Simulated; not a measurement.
Level of theory: DFT PBE, scalar-relativistic, plane waves, PAW. All cells share a 420 eV cutoff and Γ-centred k meshes spaced at most about 0.3 Å⁻¹ (about 0.25 or finer for metals, 2π included). Collinear spin in cells that started with moments and kept them past the coarse steps, no spin elsewhere.

These are static total energies at zero pressure. Lower structures may exist.

Task: Order these relaxed structures of MnGe by energy, lowest first, with the energy over the lowest of them.
A.

Space group P-6m2 (No. 187). a = 2.922 Å, b = 2.922 Å, c = 3.726 Å, α = 90.00°, β = 90.00°, γ = 120.00°
```json
{"atom": "Mn", "site": "1a", "symmetry": "-6m2", "x": "0.0000", "y": "0.0000", "z": "0.0000"}
{"atom": "Ge", "site": "1f", "symmetry": "-6m2", "x": "0.6667", "y": "0.3333", "z": "0.5000"}
```

B.

Space group Fm-3m (No. 225). a = 5.061 Å, b = 5.061 Å, c = 5.061 Å, α = 90.00°, β = 90.00°, γ = 90.00°
| atom | site | symmetry | x | y | z |
| --- | --- | --- | --- | --- | --- |
| Mn | 4b | m-3m | 0.5000 | 0.0000 | 0.0000 |
| Ge | 4a | m-3m | 0.0000 | 0.0000 | 0.0000 |

C.

Space group P2_13 (No. 198). a = 4.758 Å, b = 4.758 Å, c = 4.758 Å, α = 90.00°, β = 90.00°, γ = 90.00°
| atom | site | symmetry | x | y | z |
| --- | --- | --- | --- | --- | --- |
| Mn | 4a | .3. | 0.1365 | 0.6365 | 0.8635 |
| Ge | 4a | .3. | 0.8429 | 0.3429 | 0.1571 |

Result: C (0 meV/atom), A (137 meV/atom), B (283 meV/atom). Forms: C FeSi (B20) type, P2_13, moments up to 2.1 μB; A tungsten carbide type, P-6m2, moments up to 2.1 μB; B rock salt type, Fm-3m, moments up to 3.0 μB. Counting Ge atoms around Mn (those within 1.25 times the shortest such distance or 1.15 times the sum of covalent radii): C has Mn 7; A has Mn 6; B has Mn 6.

The magnetic state reached may not be the lowest. The P2_13 cell at 13.5 Å³/atom was relaxed from a Materials Project cell. Cells relaxed within their symmetry can be saddle points. Some candidate types were left out of the draw beforehand, so a known form may be missing.

Time and hardware: 3 of the runs behind this (PBE cell relaxation; inputs of 2 to 8 atoms) took 35 s to 8.7 min of wall time each, on one thread of Intel Xeon at 2.7 GHz. Launch command: `dft run input.yaml --threads 1 --pin off --max-ram 2560MiB --backend cpu --events-out ev --progress --plain --runs-dir out`. The hosts were shared, and the program was a development build.
